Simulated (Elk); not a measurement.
Magneto-optics of GdTe (P-6m2)

```
Gd Te
1.0
     4.14155    0.00000    0.00000
    -2.07077    3.58669    0.00000
     0.00000    0.00000    4.10524
Gd Te
1 1
Direct
  0.00000 0.00000 0.50000
  0.66667 0.33333 0.00000
```

The geometry is a structure from the Materials Project, held fixed and not relaxed.

Functional, mesh and filling: LDA, 8×8×7 k mesh, Fermi–Dirac smearing of 0.08 eV. Elk is version 11.2.3 with local patches, all-electron APW+lo. Site moments are integrated in spheres about the atoms. Seed fields start moments on Gd1↑.

Spin–orbit coupling is on, with moments along z. The ground state is converged again, to looser thresholds, on a 12×12×11 mesh, where the moments are read and the optical conductivity of independent particles is summed with a Lorentzian width of 0.4 eV and a Drude term of the same width. θ + iε = −σxy/(σxx √(1 + 4πiσxx/ω)) for light along z, polarised along x, and the spin magnetisation along +z, which has the majority spins' angular momentum along −z.

```json
{"ħω (eV)": "0.30", "rotation θ (°)": "+0.035", "ellipticity ε (°)": "-0.188", "Re σxx (10¹⁵ s⁻¹)": "1.49", "ω Im σxy (10³⁰ s⁻²)": "+0.005"}
{"ħω (eV)": "0.50", "rotation θ (°)": "+0.158", "ellipticity ε (°)": "-0.429", "Re σxx (10¹⁵ s⁻¹)": "1.21", "ω Im σxy (10³⁰ s⁻²)": "+0.011"}
{"ħω (eV)": "0.70", "rotation θ (°)": "+0.607", "ellipticity ε (°)": "-0.496", "Re σxx (10¹⁵ s⁻¹)": "1.08", "ω Im σxy (10³⁰ s⁻²)": "+0.010"}
{"ħω (eV)": "0.90", "rotation θ (°)": "+0.890", "ellipticity ε (°)": "-0.116", "Re σxx (10¹⁵ s⁻¹)": "1.04", "ω Im σxy (10³⁰ s⁻²)": "+0.003"}
{"ħω (eV)": "1.10", "rotation θ (°)": "+0.852", "ellipticity ε (°)": "+0.196", "Re σxx (10¹⁵ s⁻¹)": "1.11", "ω Im σxy (10³⁰ s⁻²)": "-0.005"}
{"ħω (eV)": "1.30", "rotation θ (°)": "+0.773", "ellipticity ε (°)": "+0.438", "Re σxx (10¹⁵ s⁻¹)": "1.26", "ω Im σxy (10³⁰ s⁻²)": "-0.038"}
{"ħω (eV)": "1.50", "rotation θ (°)": "+0.563", "ellipticity ε (°)": "+0.627", "Re σxx (10¹⁵ s⁻¹)": "1.44", "ω Im σxy (10³⁰ s⁻²)": "-0.108"}
{"ħω (eV)": "1.70", "rotation θ (°)": "+0.364", "ellipticity ε (°)": "+0.649", "Re σxx (10¹⁵ s⁻¹)": "1.63", "ω Im σxy (10³⁰ s⁻²)": "-0.163"}
{"ħω (eV)": "1.90", "rotation θ (°)": "+0.234", "ellipticity ε (°)": "+0.646", "Re σxx (10¹⁵ s⁻¹)": "1.84", "ω Im σxy (10³⁰ s⁻²)": "-0.221"}
{"ħω (eV)": "2.10", "rotation θ (°)": "+0.128", "ellipticity ε (°)": "+0.639", "Re σxx (10¹⁵ s⁻¹)": "2.08", "ω Im σxy (10³⁰ s⁻²)": "-0.285"}
{"ħω (eV)": "2.29", "rotation θ (°)": "+0.020", "ellipticity ε (°)": "+0.624", "Re σxx (10¹⁵ s⁻¹)": "2.29", "ω Im σxy (10³⁰ s⁻²)": "-0.338"}
{"ħω (eV)": "2.49", "rotation θ (°)": "-0.063", "ellipticity ε (°)": "+0.590", "Re σxx (10¹⁵ s⁻¹)": "2.44", "ω Im σxy (10³⁰ s⁻²)": "-0.359"}
{"ħω (eV)": "2.69", "rotation θ (°)": "-0.144", "ellipticity ε (°)": "+0.583", "Re σxx (10¹⁵ s⁻¹)": "2.52", "ω Im σxy (10³⁰ s⁻²)": "-0.385"}
{"ħω (eV)": "2.89", "rotation θ (°)": "-0.273", "ellipticity ε (°)": "+0.558", "Re σxx (10¹⁵ s⁻¹)": "2.58", "ω Im σxy (10³⁰ s⁻²)": "-0.407"}
{"ħω (eV)": "3.09", "rotation θ (°)": "-0.403", "ellipticity ε (°)": "+0.470", "Re σxx (10¹⁵ s⁻¹)": "2.67", "ω Im σxy (10³⁰ s⁻²)": "-0.398"}
{"ħω (eV)": "3.29", "rotation θ (°)": "-0.504", "ellipticity ε (°)": "+0.327", "Re σxx (10¹⁵ s⁻¹)": "2.82", "ω Im σxy (10³⁰ s⁻²)": "-0.348"}
{"ħω (eV)": "3.49", "rotation θ (°)": "-0.542", "ellipticity ε (°)": "+0.143", "Re σxx (10¹⁵ s⁻¹)": "3.07", "ω Im σxy (10³⁰ s⁻²)": "-0.225"}
{"ħω (eV)": "3.69", "rotation θ (°)": "-0.497", "ellipticity ε (°)": "-0.032", "Re σxx (10¹⁵ s⁻¹)": "3.42", "ω Im σxy (10³⁰ s⁻²)": "-0.028"}
{"ħω (eV)": "3.89", "rotation θ (°)": "-0.410", "ellipticity ε (°)": "-0.170", "Re σxx (10¹⁵ s⁻¹)": "3.85", "ω Im σxy (10³⁰ s⁻²)": "+0.221"}
{"ħω (eV)": "4.09", "rotation θ (°)": "-0.272", "ellipticity ε (°)": "-0.283", "Re σxx (10¹⁵ s⁻¹)": "4.31", "ω Im σxy (10³⁰ s⁻²)": "+0.493"}
{"ħω (eV)": "4.29", "rotation θ (°)": "-0.078", "ellipticity ε (°)": "-0.316", "Re σxx (10¹⁵ s⁻¹)": "4.79", "ω Im σxy (10³⁰ s⁻²)": "+0.620"}
{"ħω (eV)": "4.49", "rotation θ (°)": "+0.088", "ellipticity ε (°)": "-0.223", "Re σxx (10¹⁵ s⁻¹)": "5.30", "ω Im σxy (10³⁰ s⁻²)": "+0.418"}
{"ħω (eV)": "4.69", "rotation θ (°)": "+0.136", "ellipticity ε (°)": "-0.089", "Re σxx (10¹⁵ s⁻¹)": "5.76", "ω Im σxy (10³⁰ s⁻²)": "+0.065"}
{"ħω (eV)": "4.89", "rotation θ (°)": "+0.129", "ellipticity ε (°)": "-0.007", "Re σxx (10¹⁵ s⁻¹)": "6.06", "ω Im σxy (10³⁰ s⁻²)": "-0.164"}
{"ħω (eV)": "5.09", "rotation θ (°)": "+0.118", "ellipticity ε (°)": "+0.063", "Re σxx (10¹⁵ s⁻¹)": "6.15", "ω Im σxy (10³⁰ s⁻²)": "-0.330"}
{"ħω (eV)": "5.29", "rotation θ (°)": "+0.081", "ellipticity ε (°)": "+0.123", "Re σxx (10¹⁵ s⁻¹)": "6.10", "ω Im σxy (10³⁰ s⁻²)": "-0.374"}
{"ħω (eV)": "5.49", "rotation θ (°)": "+0.029", "ellipticity ε (°)": "+0.158", "Re σxx (10¹⁵ s⁻¹)": "5.91", "ω Im σxy (10³⁰ s⁻²)": "-0.286"}
{"ħω (eV)": "5.69", "rotation θ (°)": "-0.016", "ellipticity ε (°)": "+0.180", "Re σxx (10¹⁵ s⁻¹)": "5.62", "ω Im σxy (10³⁰ s⁻²)": "-0.160"}
{"ħω (eV)": "5.89", "rotation θ (°)": "-0.081", "ellipticity ε (°)": "+0.201", "Re σxx (10¹⁵ s⁻¹)": "5.29", "ω Im σxy (10³⁰ s⁻²)": "+0.017"}
{"ħω (eV)": "6.09", "rotation θ (°)": "-0.162", "ellipticity ε (°)": "+0.185", "Re σxx (10¹⁵ s⁻¹)": "4.98", "ω Im σxy (10³⁰ s⁻²)": "+0.242"}
{"ħω (eV)": "6.29", "rotation θ (°)": "-0.230", "ellipticity ε (°)": "+0.140", "Re σxx (10¹⁵ s⁻¹)": "4.70", "ω Im σxy (10³⁰ s⁻²)": "+0.424"}
{"ħω (eV)": "6.49", "rotation θ (°)": "-0.290", "ellipticity ε (°)": "+0.068", "Re σxx (10¹⁵ s⁻¹)": "4.47", "ω Im σxy (10³⁰ s⁻²)": "+0.576"}
{"ħω (eV)": "6.68", "rotation θ (°)": "-0.309", "ellipticity ε (°)": "-0.036", "Re σxx (10¹⁵ s⁻¹)": "4.27", "ω Im σxy (10³⁰ s⁻²)": "+0.630"}
{"ħω (eV)": "6.88", "rotation θ (°)": "-0.285", "ellipticity ε (°)": "-0.130", "Re σxx (10¹⁵ s⁻¹)": "4.07", "ω Im σxy (10³⁰ s⁻²)": "+0.578"}
```

Q: What spin and orbital moments go with this spectrum?

A: Site moments (μB): Gd1 6.96, Te2 -0.03. Cell moment 7.34 μB. Orbital moments in the spheres (μB, signed like the spin moments): Gd1 +0.475, Te2 0.000.

Elk makes no search for lower states. An unnamed-code run of the same cell ends with similar spin moments, but no second code checked the orbital moments or the optical spectrum, which moves with the basis, the empty states and the mesh. Without U a semilocal functional puts the f levels too near the Fermi level, which can change moments and the order of magnetic states; site and cell moments are spin moments. With open f shells a run can end in a state that isn't the lowest. Elk adds the coupling by second variation, which makes splittings of heavy p states low. These are results for the start and cell typed. The real compound can order otherwise, in a larger cell, or not at all, since semilocal functionals at zero temperature often overstate magnetism.

Cost: the Elk run behind this (2 atoms in its input) needed 6 min of wall time on 2 threads of Arm Neoverse V2. Command: `OMP_NUM_THREADS=2 elk`. The host was shared with other jobs, which can slow a run.
